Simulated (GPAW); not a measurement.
**Y: relaxation of cell and atoms with PBE+D3**

Y:

```
CELL_PARAMETERS angstrom
3.64740 0.00000 0.00000
-1.82370 3.15874 0.00000
0.00000 0.00000 5.73060
ATOMIC_POSITIONS crystal
Y 0.66667 0.33333 0.75000
Y 0.33333 0.66667 0.25000
```

| Quantity | Value |
| --- | --- |
| Program | GPAW 26.7.0 |
| Task | relaxation of cell and atoms |
| Functional | PBE |
| Dispersion | D3 |
| Potentials or basis | GPAW PAW data sets (gpaw-data 1.2.1) |
| Cutoff | 600 eV |
| Basis | pw |
| k mesh | 6 × 6 × 4 |
| Occupations | fermi-dirac, width 0.05 eV |
| Spin | no spin polarisation |
| Maxiter | 150 |
| Optimizer | BFGS |
| Fmax | 0.02 eV/Å |
| Max steps | 60 |

The relaxed volume is 31.68 Å³/atom, the relaxed cell is a = 3.618 Å, b = 3.618 Å, c = 5.588 Å, α = 90.00°, β = 90.00°, γ = 120.00° and the space group after relaxing (to 0.05 Å) is P6_3/mmc (No. 194). The energy gained by relaxing is 8.7 meV/atom and the ionic steps are 6. The pressure after relaxing is 0.0 GPa, the band gap on the k mesh is none (metal or under the smearing width) and the dispersion energy per atom is -0.269 eV.

The path:
```
step  energy change (eV)  largest force (eV/Å)  pressure (GPa)  volume (Å³)
   1              0.0000                0.0000           -1.68        66.02
   2             -0.0050                0.0001           -1.40        65.54
   3             -0.0163                0.0000            0.11        63.12
   4             -0.0165                0.0001            0.07        63.19
   5             -0.0172                0.0000           -0.06        63.38
   6             -0.0175                0.0000           -0.04        63.36
```

Final structure:
```
Y
1.0
     3.61840    0.00000    0.00000
    -1.80920    3.13362    0.00000
     0.00000    0.00000    5.58818
Y
2
Direct
  0.66667 0.33333 0.75000
  0.33333 0.66667 0.25000
```

Levels at points of the mesh, in eV from the Fermi level:
| k point | band 7 | band 8 | band 9 | band 10 | band 11 | band 12 | band 13 | band 14 | band 15 | band 16 |
| --- | --- | --- | --- | --- | --- | --- | --- | --- | --- | --- |
| (0.00, 0.00, 0.00) | -22.34 | -22.29 | -4.74 | -1.91 | 1.05 | 1.72 | 1.72 | 2.18 | 2.38 | 2.38 |
| (0.00, 0.00, 0.50) | -22.40 | -22.40 | -3.24 | -3.24 | 0.99 | 0.99 | 1.61 | 1.61 | 1.61 | 1.61 |
| (0.50, 0.50, 0.00) | -22.47 | -22.40 | -1.72 | -1.28 | -0.88 | -0.14 | 1.39 | 1.48 | 2.17 | 5.08 |
| (0.50, 0.50, 0.50) | -22.46 | -22.46 | -1.72 | -1.72 | 0.05 | 0.05 | 1.43 | 1.43 | 2.76 | 2.76 |

Wall time 2.7 min on 1 thread of Arm Neoverse N1, on a shared host, peak memory 0.23 GiB.

Caveat: the real-space grid changes only in steps as the cell moves; pairwise dispersion overbinds metals, which lowers pressure and volume.
